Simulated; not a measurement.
# K-39 fingerprints of the forms of K2CO3

Computed with an electronic-structure code: DFT, PBE, plane waves and PAW, scalar-relativistic, 420 eV cutoff. Q(K-39) = 60.30 mb, I = 3/2. The cells come from the Materials Project (computed, not necessarily observed phases), with the atoms relaxed (PBE, cell held). Calculated pressures reach 2 GPa in size in them. Spin–orbit coupling is left out.

(1) A calculated K-39 parameter set reads: |C_Q| = 1.19 MHz, η = 0.60 (share 50 %); |C_Q| = 2.87 MHz, η = 0.39 (share 50 %). Which structure does it belong to?
A. P6_3/mmc, 12 atoms in the cell run; K sites: (1) 6 O at 2.89 Å. (2) 6 O at 2.64 Å.
B. C2/c, 12 atoms in the cell run; K sites: (1) 8 O at 2.82–2.97 Å. (2) 6 O at 2.62–2.72 Å.

Results:

(1) B. K2CO3 in C2/c gives |C_Q| = 1.19 MHz, η = 0.60 (share 50 %); |C_Q| = 2.87 MHz, η = 0.39 (share 50 %); there K has 6 O at 2.62–2.72 Å or 8 O at 2.82–2.97 Å. K2CO3 in P6_3/mmc gives |C_Q| = 0.719 MHz, η = 0.00 (share 50 %); |C_Q| = 6.31 MHz, η = 0.00 (share 50 %); there K has 6 O at 2.64 Å or 6 O at 2.89 Å.

Of two timed runs behind this (inputs of 12 atoms), the shorter needed 26 s of wall time and the longer 80 s, on one thread of AMD EPYC 7R43 (Zen 3) or Arm Neoverse N1. The hosts were shared, so the times are rough. The program was a development build.
